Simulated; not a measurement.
## CuBiP2Se6 — 209Bi NMR of the central transition

Cell: a refined structure from the COD, atoms as given.

Space group P-31c (No. 163); a = 6.5410, c = 13.2630 Å, γ = 120.00°.

| site | Wyckoff | site symmetry | x | y | z |
| --- | --- | --- | --- | --- | --- |
| Cu | 2a | 3.2 | 0.0000 | 0.0000 | 0.7500 |
| Bi | 2d | 3.2 | 0.3333 | 0.6667 | 0.7500 |
| P | 4f | 3.. | 0.6667 | 0.3333 | 0.6652 |
| Se | 12i | 1 | 0.3322 | 0.3031 | 0.6180 |

One atom of each set is listed.

Computed with an electronic-structure code: DFT, PBE, plane waves and PAW, scalar-relativistic, 420 eV cutoff, Γ-centred 5×5×2 k-points, Fermi–Dirac smearing 0.02 eV.

209Bi has I = 9/2 and Q = -516.0 mb (Pyykkö 2018); at 35.2 T its Larmor frequency is ν₀ = 245.1 MHz (from the bare nuclear moment; shielding lowers the observed one by a per cent or two). Only the quadrupole interaction is simulated: positions count from each site's isotropic chemical shift, and J coupling is left out, as are shift anisotropy and dipolar coupling, which fast spinning averages.

(1) Simulate the second-order pattern (fast magic-angle spinning, Gaussian broadening 0.02 kHz) of site Bi (6 Se at 2.95 Å).

Results:

(1) The calculation gives C_Q = 6.14 MHz and η = 0.00, so ν_Q = 0.256 MHz and the centre of gravity lies at -0.873 ppm (-0.214 kHz).

```json
{"offset (kHz)": "-0.5532", "height": "0"}
{"offset (kHz)": "-0.5314", "height": "4"}
{"offset (kHz)": "-0.5096", "height": "6"}
{"offset (kHz)": "-0.4877", "height": "6"}
{"offset (kHz)": "-0.4659", "height": "6"}
{"offset (kHz)": "-0.4441", "height": "6"}
{"offset (kHz)": "-0.4222", "height": "7"}
{"offset (kHz)": "-0.4004", "height": "7"}
{"offset (kHz)": "-0.3786", "height": "7"}
{"offset (kHz)": "-0.3568", "height": "11"}
{"offset (kHz)": "-0.3349", "height": "74"}
{"offset (kHz)": "-0.3131", "height": "75"}
{"offset (kHz)": "-0.2913", "height": "53"}
{"offset (kHz)": "-0.2695", "height": "47"}
{"offset (kHz)": "-0.2476", "height": "44"}
{"offset (kHz)": "-0.2258", "height": "43"}
{"offset (kHz)": "-0.2040", "height": "43"}
{"offset (kHz)": "-0.1821", "height": "44"}
{"offset (kHz)": "-0.1603", "height": "47"}
{"offset (kHz)": "-0.1385", "height": "53"}
{"offset (kHz)": "-0.1167", "height": "64"}
{"offset (kHz)": "-0.0948", "height": "100"}
{"offset (kHz)": "-0.0730", "height": "81"}
{"offset (kHz)": "-0.0512", "height": "3"}
```

An axis of threefold or higher order runs through Bi, so V_zz lies along it and η is zero.

The largest force is 0.4 eV/Å, so the atoms aren't at the calculated equilibrium and relaxing them would move these values. Spin–orbit coupling is left out, which by the program's warning shifts gradients at and beside heavy atoms such as Bi by some per cent, and by up to a factor of two. Newer work puts Q(²⁰⁹Bi) near −420 mb, which would lower these couplings by about a fifth. With a gap of 0.8 eV on this mesh, small gradients can still move by 0.1 × 10²¹ V/m² or more as the k-mesh gets denser.

Timing: the run behind this (20 atoms in its input) took 43 s on one thread of Intel Xeon 6975P-C (Granite Rapids), with a peak memory of 1.3 GiB. The command was `dft run input.yaml --threads 1 --pin off --max-ram 3072MiB --backend cpu --events-out ev --progress --plain --runs-dir out`. The host was shared, and the program was a development build.
